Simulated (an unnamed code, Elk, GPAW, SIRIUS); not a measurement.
TiRh: energy against volume and a worked fit

```
Rh Ti
1.0
     3.11520    0.00000    0.00000
     0.00000    3.11520    0.00000
     0.00000    0.00000    3.11520
Rh Ti
1 1
Direct
  0.00000 0.00000 0.00000
  0.50000 0.50000 0.50000
```

The cell comes from a database or a generator and needn't be the stable form of this composition.

The cell was scaled at fixed shape and fractions and run with Elk, all-electron APW+lo, large basis; PBEsol, k mesh 9 × 9 × 9 on the cell of 2 atoms, fermi-dirac occupations of 0.05 eV, no spin polarisation, no spin-orbit coupling. Energies are those that the program minimises, any entropy of the smearing included. For a metal such a mesh isn't converged to the digits shown.

```csv
V (Å³/atom),energy over the lowest row (meV/atom)
14.2088,3.66
14.5111,0.00
14.8134,4.45
15.1157,16.15
15.4180,?
15.7203,58.25
16.0227,87.36
```

Fit the third-order Birch-Murnaghan form, give V0, B0 and B′, and predict the energy left open.

With y = (V0/V)^(2/3), E = E0 + (9 V0 B0/16) [(y - 1)³ B′ + (y - 1)² (6 - 4y)]. Least squares through the rows shown give V0 = 14.4907 Å³/atom, E0 = -0.02 meV, B0 = 207.5 GPa (1 eV/Å³ = 160.218 GPa) and B′ = 4.44, with a largest miss of 0.02 meV. At V = 15.4180 the form with these constants gives 34.32 meV; the run gave 34.30 meV an atom. Other set-ups at this level, from all their volumes (Å³/atom, GPa): GPAW, PAW data sets generated for this functional: V0 14.597, B0 206.2; the unnamed code, all-electron LAPW, scalar-relativistic: V0 14.489, B0 207.5; SIRIUS, all-electron FP-LAPW, apw+lo standard: V0 14.481, B0 204.6; SIRIUS, PseudoDojo 0.4.1 PBEsol standard (scalar relativistic): V0 14.501, B0 207.6.

Wall-clock, with 2 atoms in the input: PBEsol equation of state in the unnamed code, 87 s on one thread, on Arm Neoverse V1 or Arm Neoverse V2. Time covers all that its run computed. The hosts were shared with other jobs. The unnamed code was a development build.
